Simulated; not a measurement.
Runs of the program on MnAu. Symmetry: Pm-3m, No. 221, cubic system. The conventional cell has a = 3.208 Å, b = 3.208 Å, c = 3.208 Å, α = 90.00°, β = 90.00°, γ = 90.00°. Around Au (site symmetry m-3m) lie 8 Mn at 2.78 Å. Around Mn (site symmetry m-3m) lie 8 Au at 2.78 Å. The cell comes from a database or a generator and needn't be the stable form of this composition.

| task | level | cell | points for each segment of the path | gap on the mesh (eV) | pressure (GPa) | moment (μB) | relaxed volume (Å³/atom) |
| --- | --- | --- | --- | --- | --- | --- | --- |
| single point | PBEsol0 | as given | - | none | -0.6 | 4.53 | - |
| band structure | HSE06 | as given | 4 | none | 3.8 | 4.53 | - |
| relaxation of cell and atoms | PBE0 | relaxed | - | none | 0.0 | 4.53 | 17.01 |
| single point | PBE0 | as given | - | none | (a) | 4.53 | - |
| relaxation of cell and atoms | HSE06 | relaxed | - | none | 0.0 | 4.53 | (b) |
| relaxation of cell and atoms | B3LYP | relaxed | - | none | 0.0 | 4.53 | 17.78 |
| single point | B3LYP | as given | - | none | 9.5 | 4.53 | - |
| relaxation of cell and atoms | PBEsol0 | relaxed | - | none | 0.0 | 4.53 | 16.43 |

Alike in all rows: potentials or basis built-in PAW; spin collinear, ferromagnetic start; k mesh 4 × 4 × 4; cutoff (eV) 420; smearing fermi-dirac 0.05 eV; the mesh is coarse, so values aren't converged.

Question: Fill in the values left out.

Answer: (a) 3.9; (b) 17.00.

Caveats: all runs use coarse meshes; the magnetic or orbital state may not be the lowest; the PAW data sets come from PBE, with cores solved anew for the run's functional, which leaves a small shift of forces and pressure; the thresholds are loose for stress (some runs); the plane-wave basis is chosen anew once the cell has moved, so the energies of steps on either side of that aren't comparable (some runs); spin-orbit coupling is left out, which moves the levels of the heavy elements (some runs).

A k mesh can miss the band edges, and the runs leave out spin-orbit coupling on Au.

A gap of «none» marks a metal or a gap under the smearing width.

Cost: 8 timed runs behind this (inputs of 2 atoms) needed 10 to 61 s of wall time each (median 39 s), on one NVIDIA H100 GPU, with 2 threads of AMD EPYC 7R13 (Zen 3). Of these: B3LYP single point, 10 s; PBE0 single point, 12 s; PBEsol0 single point, 29 s; PBE0 cell relaxation, 49 s; HSE06 cell relaxation, 54 s; PBEsol0 cell relaxation, 61 s. The times give a sense of scale, and aren't a controlled comparison. The hosts were shared with other jobs. The program was a development build.
